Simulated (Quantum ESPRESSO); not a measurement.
**Pa in Quantum ESPRESSO: the effect of dispersion**

The system is Pa.

```
CELL_PARAMETERS angstrom
-1.96250 1.96250 1.61900
1.96250 -1.96250 1.61900
1.96250 1.96250 -1.61900
ATOMIC_POSITIONS crystal
Pa 0.00000 0.00000 0.00000
```

Alike in all runs:

| Property | Result |
| --- | --- |
| Program | Quantum ESPRESSO 7.5 |
| Task | phonons |
| Potentials or basis | unnamed-code NC SR PBE actinides with PseudoDojo |
| Cutoff | 1116 eV |
| Density cutoff | 4463 eV |
| k mesh | 9 × 9 × 9 |
| Occupations | cold, width 0.2 eV |
| Spin | no spin polarisation |

Each run relaxes the cell or the atoms first.

| dispersion | functional | highest phonon frequency (cm⁻¹) |
| --- | --- | --- |
| none | PBE | ? |
| rVV10 | rPW86PBE | -232 |
| rev-vdW-DF2 | rev-vdW-DF2 | -224 |

Task: What does the run with dispersion none give?

Result: Highest phonon frequency -228 cm⁻¹.

Caveats: the mesh is thin for the phonons of a metal; some modes are imaginary; the q point doesn't lie on the k mesh, which can shift a metal's frequencies strongly unless the mesh is converged; the cell is more than 3 GPa from zero pressure, which shifts response properties (some runs).

Timing: 3 timed runs behind this needed 5.7 to 6 min of wall time each, on 4 MPI ranks of Intel Xeon 6975P-C (Granite Rapids). Among them: PBE phonon run, 5.7 min; rev-vdW-DF2 phonon run, 6 min. The times give a sense of scale, and aren't a controlled comparison. The hosts were shared with other jobs, which can slow a run.
